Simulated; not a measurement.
The system is Sn2Pt.

```
Pt Sn
1.0
     0.00000    3.21250    3.21250
     3.21250    0.00000    3.21250
     3.21250    3.21250    0.00000
Pt Sn
1 2
Direct
  0.00000 0.00000 0.00000
  0.75000 0.75000 0.75000
  0.25000 0.25000 0.25000
```

```yaml
Program: an electronic-structure code
Task: relaxation of cell and atoms
Functional: PBE
Potentials_or_basis: built-in PAW
Cutoff: "420 eV (not typed: the program's choice for these potentials)"
k_mesh: 7 × 7 × 7
Occupations: fermi-dirac, width 0.05 eV
Spin: no spin polarisation
```

At the start: volume 22.10 Å³/atom.

How do energy, volume and symmetry change on relaxing?

It ends after 5 steps and the volume is 23.44 Å³/atom (+6.1 %); space group Fm-3m (No. 225, to 0.05 Å).

The path:
```tsv
step	energy change (eV)	largest force (eV/Å)	volume (Å³)
1	0.0000	0.0000	66.31
2	-0.0716	0.0000	71.20
3	-0.0750	0.0000	70.44
4	-0.0751	0.0000	70.33
5	-0.0768	0.0000	70.33
```

Final structure:
```yaml
crystal:
  lattice:
    - [0.00000, 3.27623, 3.27623]
    - [3.27623, 0.00000, 3.27623]
    - [3.27623, 3.27623, 0.00000]
  atoms:
    - { symbol: Pt, position: [0.00000, 0.00000, 0.00000] }
    - { symbol: Sn, position: [0.75000, 0.75000, 0.75000] }
    - { symbol: Sn, position: [0.25000, 0.25000, 0.25000] }
```

Caveat: the plane-wave basis is chosen anew once the cell has moved, so the energies of steps on either side of that aren't comparable.

Cost: the PBE cell relaxation behind this (3 atoms in its input) needed 9.4 s (wall time) on one thread of Intel Xeon at 2.3 GHz, with a peak memory of 0.4 GiB. Command: `dft run input.yaml --threads 1 --pin off --max-ram 3584MiB --backend cpu --events-out ev --progress --plain --runs-dir out`. The host was shared, and the program was a development build.
